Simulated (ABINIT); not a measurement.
Runs of ABINIT 10.8.3 (patched build) on NbTe2. The structure is trigonal, space group P-3m1 (No. 164). The conventional cell has a = 3.720 Å, b = 3.720 Å, c = 7.148 Å, α = 90.00°, β = 90.00°, γ = 120.00°. Te (site symmetry 3m) is surrounded by 3 Nb at 2.81 Å. Around Nb (site symmetry -3m) lie 6 Te at 2.81 Å. Measurements of this composition are mostly on another form, of space group No. 12.

| task | level | potentials or basis | cell | k mesh | cutoff (eV) | inner loops (nnsclo) | line searches a band (nline) | bands in the sums | broadening (eV) | scissor shift (eV) | other keys | gap on the mesh (eV) | largest force (eV/Å) |
| --- | --- | --- | --- | --- | --- | --- | --- | --- | --- | --- | --- | --- | --- |
| optical spectrum | LDA | PseudoDojo NC SR LDA v0.4.1 standard | as given | 8 × 8 × 4, shifted | 952 | 3 | 6 | 34 | 0.15 | 0 | nnsclo = 3 | - | 0.28 |
| positron lifetime | PBEsol | JTH PAW PBE v2.0 | as given | 6 × 6 × 3 | 435 | - | - | - | - | - | - | none | 0.09 |
| single point | LDA | PseudoDojo NC SR LDA v0.4.1 standard | cell stretched | 6 × 6 × 3 | 952 | - | - | - | - | - | - | none | 1.06 |
| single point | LDA | PseudoDojo NC SR LDA v0.4.1 standard | as given | 6 × 6 × 3 | 952 | - | - | - | - | - | - | none | (a) |

Alike in all rows: no spin polarisation; smearing fermi-dirac 0.05 eV.

Question: Fill in the values left out.

Answer: (a) 0.29.

Caveats: the intraband (Drude) term is left out (some runs); spectra need much finer meshes, so this one isn't converged (some runs); independent-particle spectra lack excitons (some runs); the PAW basis is incomplete for the positron (some runs); the PAW data sets were made with another functional, which shifts forces and pressure a little (some runs).

A k mesh can miss the band edges, and the runs leave out spin-orbit coupling on Nb, Te.

A gap of «none» marks a metal or a gap under the smearing width.

The runs don't all hold the same shells in valence.

Timing: 4 timed runs behind this (inputs of 3 atoms) needed 20 s to 6.8 min of wall time each, on one thread of AMD EPYC 9R45 (Zen 5) or Arm Neoverse V2. The hosts were shared, so the times are rough.
